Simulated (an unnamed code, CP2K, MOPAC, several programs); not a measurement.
Energy against volume for Rb2Te (Fm-3m) from a database structure, at fixed shape and fractional coordinates, computed by several methods (PBE and r2SCAN, where shown, with plane waves in the unnamed code); the cell shown is that of r2SCAN. The symmetry is Fm-3m (No. 225, cubic); conventional cell a = 8.552 Å, 52.13 Å³ an atom. Rb has 4 Te at 3.70 Å; Te has 8 Rb at 3.70 Å. No spin polarisation and no zero-point or thermal motion. Energies count from each curve's lowest point; fits are third-order Birch-Murnaghan.

```
CELL_PARAMETERS angstrom
0.00000 4.27615 4.27615
4.27615 0.00000 4.27615
4.27615 4.27615 0.00000
ATOMIC_POSITIONS crystal
Rb 0.25000 0.25000 0.25000
Rb 0.75000 0.75000 0.75000
Te 0.00000 0.00000 0.00000
```

PBE/SZV (CP2K), on the shape of the cell shown:
```csv
V (Å³/atom),E (meV/atom)
45.872,109.54
49.000,48.15
52.127,14.19
55.255,0.00
58.383,0.18
```
V₀ = 56.73 Å³ an atom and B₀ = 11 GPa.

PM7 (MOPAC), on the shape of the cell shown, as a cluster of 12 atoms at the zone centre:

| V (Å³/atom) | E (meV/atom) |
| --- | --- |
| 45.872 | 0.00 |
| 49.000 | 131.36 |
| 52.127 | 311.09 |
| 55.255 | 513.03 |
| 58.383 | 730.66 |

The lowest point is an end point, so the minimum isn't bracketed.

Task: r2SCAN, on the shape of its own relaxed cell, gives
```tsv
V (Å³/atom)	E (meV/atom)
49.000	8.25
50.564	1.96
52.127	0.00
53.691	1.70
55.255	6.51
```
What equilibrium volume and bulk modulus follow?

Result: V₀ = 52.14 Å³ an atom and B₀ = 12 GPa.

light PBE (260 eV, its own mesh), on the shape of the cell shown:
```tsv
V (Å³/atom)	E (meV/atom)
47.957	31.91
50.042	0.00
52.127	7.32
54.213	17.14
56.298	7.15
58.383	19.31
```
The points scatter about a smooth fit, as a low cutoff and a light mesh can make them, so no fit is quoted.

Task: PBE/DZVP (CP2K), on the shape of the cell shown, gives
```
V (Å³/atom)  E (meV/atom)
     45.872         54.98
     49.000         17.84
     52.127          1.40
     55.255          0.00
     58.383          9.59
```
What equilibrium volume and bulk modulus follow?

Result: V₀ = 54.00 Å³ an atom and B₀ = 11 GPa.

Wall times, where recorded: PBE single point in the unnamed code (6 runs, 3 atoms), 0.36 to 0.52 s each on 2 threads; r2SCAN single point in the unnamed code (5 runs, 3 atoms), 2.1 to 2.4 s each on 2 threads. They ran on Intel Xeon Platinum 8488C (Sapphire Rapids). The hosts were shared with other jobs. The unnamed code was a development build.
